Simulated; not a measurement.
# LiTaWO6: field gradients at two levels of theory

Cell: a Materials Project structure (computed, not necessarily an observed phase).

```
CELL_PARAMETERS angstrom
7.44351 0.00000 0.00000
0.00000 7.44351 0.00000
0.00000 0.00000 10.44812
ATOMIC_POSITIONS crystal
Li 0.50000 0.13712 0.00000
Li 0.86287 0.50000 0.25000
Li 0.50000 0.86287 0.50000
Li 0.13712 0.50000 0.75000
Ta 0.50000 0.74122 0.00000
Ta 0.25878 0.50000 0.25000
Ta 0.50000 0.25878 0.50000
Ta 0.74122 0.50000 0.75000
W 0.00000 0.74788 0.00000
W 0.25212 0.00000 0.25000
W 0.00000 0.25212 0.50000
W 0.74788 0.00000 0.75000
O 0.55981 0.55981 0.87500
O 0.92904 0.92904 0.87500
O 0.56509 0.94650 0.87900
O 0.94650 0.56509 0.87100
O 0.74307 0.24499 0.80947
O 0.25693 0.24499 0.19053
O 0.44019 0.55981 0.12500
O 0.05350 0.56509 0.12900
O 0.07097 0.92904 0.12500
O 0.43491 0.94650 0.12100
O 0.75501 0.74307 0.05947
O 0.75501 0.25693 0.44053
O 0.44019 0.44019 0.37500
O 0.07097 0.07097 0.37500
O 0.05350 0.43491 0.37100
O 0.43491 0.05350 0.37900
O 0.25693 0.75501 0.30947
O 0.74307 0.75501 0.69053
O 0.56509 0.05350 0.62100
O 0.92904 0.07097 0.62500
O 0.55981 0.44019 0.62500
O 0.94650 0.43491 0.62900
O 0.24499 0.25693 0.55947
O 0.24499 0.74307 0.94053
```

Atom numbers follow the list; atoms alike are taken as one site, whose name carries the number of the first.

First run. All values are calculated (DFT, PBE, plane waves and PAW, scalar-relativistic, 420 eV cutoff, Γ-centred 3×3×2 k-points, Fermi–Dirac smearing 0.02 eV), not measured.

| site | atom | V_zz (10²¹ V/m²) | η |
| --- | --- | --- | --- |
| Li | 1 | 0.24 | 0.70 |
| Ta | 5 | 8.13 | 0.12 |
| W | 9 | -11.23 | 0.93 |
| O13 | 13 | 0.95 | 0.45 |
| O14 | 14 | 2.99 | 0.09 |
| O15 | 15 | 2.81 | 0.34 |
| O17 | 17 | 1.79 | 0.15 |

Second run. The same atoms and settings, except that the functional is r2SCAN and the cutoff is 500 eV.

Task: What does the second run give?

Result: 

| site | atom | V_zz | η | change of V_zz |
| --- | --- | --- | --- | --- |
| Li | 1 | 0.24 | 0.67 | 0.00 |
| Ta | 5 | 8.28 | 0.14 | +0.15 |
| W | 9 | -11.40 | 0.93 | -0.17 |
| O13 | 13 | 1.13 | 0.44 | +0.18 |
| O14 | 14 | 3.32 | 0.10 | +0.33 |
| O15 | 15 | 3.07 | 0.32 | +0.26 |
| O17 | 17 | 2.05 | 0.16 | +0.26 |

The largest change of V_zz is on O14, from 2.99 to 3.32. In per cent, |V_zz| changes by +2 on Ta, +2 on W, +9 to +19 on O (all sites that start above 0.5).

Without spin–orbit coupling the gradients at and beside Ta and W can be off by some per cent, at some sites by more. With these PAW files V_zz is typically within 2 to 3 % of all-electron values, but misses above 10 % occur on Li, Ta.
For the first run: The largest force is 0.6 eV/Å, so the atoms aren't at the calculated equilibrium and relaxing them would move these values.
For the second run: At this cell the r2SCAN pressure is -7 GPa, so with r2SCAN the cell would shrink if it were relaxed. The entry's cell may itself be off. The largest force is 0.8 eV/Å, so the atoms aren't at the calculated equilibrium and relaxing them would move these values.

Time and hardware: of two timed runs behind this (inputs of 36 atoms), the shorter needed 3.1 min of wall time and the longer 6.3 min, on one thread of Arm Neoverse N1. Launch command: `dft run input.yaml --threads 1 --pin off --max-ram 2560MiB --backend cpu --events-out ev --progress --plain --runs-dir out`. The hosts were shared with other jobs. The program was a development build.
